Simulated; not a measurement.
LaC2, 3 atoms in the cell. The structure is tetragonal, space group I4/mmm (No. 139). The conventional cell has a = 3.934 Å, b = 3.934 Å, c = 6.572 Å, α = 90.00°, β = 90.00°, γ = 90.00°. Around La (site symmetry 4/mmm) lie 10 C at 2.65 to 2.85 Å. C (site symmetry 4mm) is surrounded by 1 C at 1.27 Å. 

```yaml
Program: an electronic-structure code
Task: band structure
Functional: PBEsol
Potentials_or_basis: built-in PAW
Cutoff: "420 eV (not typed: the program's choice for these potentials)"
k_mesh: 7 × 7 × 7
Occupations: fermi-dirac, width 0.05 eV
Spin: spin-orbit coupling, no magnetisation
Path: "[[\"G\", \"X\", \"Y\", \"S\", \"G\", \"Z\", \"S1\", \"N\", \"P\", \"Y1\", \"Z\"], [\"X\", \"P\"]]"
Points_for_each_segment_of_the_path: 14
```

Potentials or basis: built-in PAW.

Launch:

```bash
$ dft run input.yaml --threads 2 --pin off --max-ram 5632MiB --backend cpu --events-out ev --progress --plain --runs-dir out
```

Hardware: 2 threads of AMD EPYC 9R45 96-Core Processor (Zen 5), with other jobs on the host.

Q: How long does it take, and how much memory?

A: Run time: 10 s on 2 threads of AMD EPYC 9R45 96-Core Processor (Zen 5), on a shared host, peak memory 0.62 GiB. Counts: scf iterations 8, plane waves 1007, k points 40, bands 26.
